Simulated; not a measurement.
## One structure, 3 elements: CrN, MoN, WN

Plane-wave DFT with scalar-relativistic PAW potentials, cutoff 420 eV, Γ-centred meshes chosen by cell and gap, Gaussian smearing with energies taken to zero width. Every cell was relaxed (cell and atoms) in a run of its own, within the symmetry of its start. Functional: PBEsol.

All members share space group Fm-3m and the same sites; only the element on one set of sites changes (Cr, Mo, W). Members needn't be the stable form of their composition. Energies over the elements, where given, are against the elements' standard states in the same functional (H₂, N₂, O₂ and halogens uncorrected, Hg as a solid). The first member:

Space group Fm-3m (No. 225). a = 4.048 Å, b = 4.048 Å, c = 4.048 Å, α = 90.00°, β = 90.00°, γ = 90.00°
```tsv
atom	site	symmetry	x	y	z
Cr	4a	m-3m	0.0000	0.0000	0.0000
N	4b	m-3m	0.5000	0.0000	0.0000
```

| compound | V (Å³/atom) | a (Å) | energy over elements (eV/atom) | largest moment (μB) |
| --- | --- | --- | --- | --- |
| CrN | 8.29 | 4.048 | -0.461 | 1.55 |
| WN | 10.01 | 4.311 | 0.124 | no spin |

**Question.** Predict the member with Mo.

**Answer.** V (Å³/atom) 9.89, a (Å) 4.292, energy over elements (eV/atom) -0.205, largest moment (μB) no spin. Interpolating linearly in period between Cr and W would give 9.15 Å³/atom (7.4 % too small), with -0.168 eV/atom over the elements. Over the whole series the volume grows at each step down the group; all are metallic on the mesh; binding against the elements weakens. W is hardly larger than Mo here (10.01 against 9.89 Å³/atom), as one expects from the lanthanide contraction and relativistic shrinking of 6s.

Spin-orbit coupling is left out, which matters for the bands of heavy elements. The cell holds one magnetic atom, so it can only be ferromagnetic; an antiferromagnetic order may lie lower. Spin polarisation was left out for MoN, WN (a zero moment there is imposed), and a magnetic state may lie lower. Magnetic cells started from one order each; another order can shift an energy by tens of meV per atom.

Run times: 7 timed runs behind this took 0.53 to 85 s of wall time each (median 6.8 s), on 1 to 4 threads of Intel Xeon Platinum 8375C (Ice Lake), where recorded. Launch command of the longest: `dft run input.yaml --threads 1 --pin off --max-ram 1331MiB --backend cpu --events-out ev --progress --plain --runs-dir out`. Some hosts were shared with other jobs. The program was a development build.
